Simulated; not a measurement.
**SbAs: strain energy, fitted**

SbAs, Fm-3m, a = 5.763 Å. The structure is a COD entry; whether it is the stable form wasn't checked. The program: PBEsol, PAW, 420 eV, Γ-centred 10×10×8 mesh on 4 atoms, Gaussian smearing 0.10 eV; no spin polarisation. Series: strain along c alone, the other axes held, atoms fixed by symmetry; x is the strain in per cent. The axes a, b, c are those of the computed cell (4.075, 4.075, 5.763 Å), along [1 1 0], [-1 1 0], [0 0 1] of the cell named above. y is the free energy over the unstrained cell, V0 = 23.928 Å³/atom.

| x (%) | y (meV/atom) |
| --- | --- |
| -6.0 | 56.07 |
| -4.0 | 23.72 |
| -2.0 | 5.93 |
| 0.0 | 0.00 |
| 2.0 | 4.16 |
| 4.0 | 17.28 |
| 6.0 | ? |

Problem. Fit y = c2 x² + c3 x³ to the other rows, turn c2 into a modulus, and predict the missing energy.

Solution. Least squares on the rows shown. y = 1.2721 x² − 0.048120 x³. In eV per unit strain² c2 is 12.72; this is C33 with relaxed ions (E = ½ C33 V0 ε²): 2 × 12.72 × 160.2 / (23.928) = 170 GPa. The unstrained cell keeps some stress along the strain, worth a slope of -0.42 meV/atom per %, which the form leaves out. At x = 6.0 the fit asked for gives 35.40 meV/atom. The run gave 38.51 meV/atom, so the fit is 3.11 meV/atom too low, 5.5 % of the span of the series, against an rms of 0.35 meV/atom on the fitted rows. The row lies outside the fitted range. With a term in x⁴ added, a fit to the same known rows predicts 34.14 meV/atom, further off still.

Cost: 7 of the runs behind this (PBEsol single point; inputs of 4 atoms) took 15 to 20 s of wall time each (median 16 s), on one thread (processor not recorded). The program was a development build.
